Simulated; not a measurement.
## RbCl at 5 GPa: from Born charge to LO–TO splitting and polaron coupling

Computed with DFT PBE, scalar-relativistic, plane waves, PAW. Cutoff 420 eV, 6×6×6 k-points (Γ-centred), fixed occupations. No spin polarisation. Phonons by linear response, acoustic sum rule imposed.

The cell, relaxed at 5 GPa:
```
Rb Cl
1.0
     3.75666    0.00000    0.00000
     0.00000    3.75666    0.00000
     0.00000    0.00000    3.75666
Rb Cl
1 1
Direct
  0.00000 0.00000 0.00000
  0.50000 0.50000 0.50000
```

Other phases may be more stable at this pressure.

Linear response gives ν_TO = 141.5 cm⁻¹, Born charges ±1.237 e (positive on Rb) and ε∞ = 2.854. The primitive cell holds 53.016 Å³, and the masses are 85.468 and 35.450 amu.

**Question.** Find ν_LO and the static dielectric constant.

**Answer.** The long-wave field adds a restoring force: ω_LO² − ω_TO² = Z*²e²/(ε_vac ε∞ μV). In these units ν_LO² − ν_TO² = 4.92064×10⁷ Z*²/(μ V ε∞) cm⁻², with μ = m₁m₂/(m₁ + m₂) = 25.057 amu: 19871 cm⁻². So ν_LO = √(141.5² + 19871) = 199.8 cm⁻¹, and the run gives 199.8. Lyddane–Sachs–Teller then gives ε0 = ε∞ (ν_LO/ν_TO)² = 5.68, against 5.68 in the run (it forms both from the same three quantities, so the match checks the arithmetic only). Between ν_TO and ν_LO the dielectric function is negative and an undamped crystal reflects fully: a reststrahlen band from 50.1 to 70.7 μm.

**Question.** What do the Clausius–Mossotti polarisability and the Szigeti charge come to?

**Answer.** With the Lorentz local field, α = (3V/4π)(ε∞ − 1)/(ε∞ + 2) = 4.83 Å³ for the pair, and e_S = 3Z*/(ε∞ + 2) = 0.76 e. The Born charge includes the electrons' response to the dipole's own local field, and e_S takes that enhancement out. The Lorentz field assumes point-like polarisable ions, a fair picture at this small ε∞.

**Question.** How strongly does a slow electron couple to the LO mode?

**Answer.** For one isotropic parabolic band, Fröhlich's constant is α_F = (1/ε∞ − 1/ε0) √(m* Ry/ħω_LO), with Ry = 13.606 eV, ħω_LO = 24.8 meV and m* in free-electron masses: α_F = 0.1745 × 23.44 × √m* = 4.09 √m*. The band mass isn't part of this run; for m* = 0.1, 0.3 and 1 it gives 1.29, 2.24, 4.09. In weak coupling the polaron lies α_F ħω_LO below the band edge (55 meV at m* = 0.3) with a mass m*(1 + α_F/6); past α_F of about 5 or 6 that expansion fails. A semilocal functional's ε∞ tends to be too large, which taken alone lowers α_F.

This CsCl-type form isn't the usual stable structure of the compound at low pressure.

Time and hardware: the PBE phonon run behind this took 15 s of wall time on one thread (processor not recorded). The program was a development build.
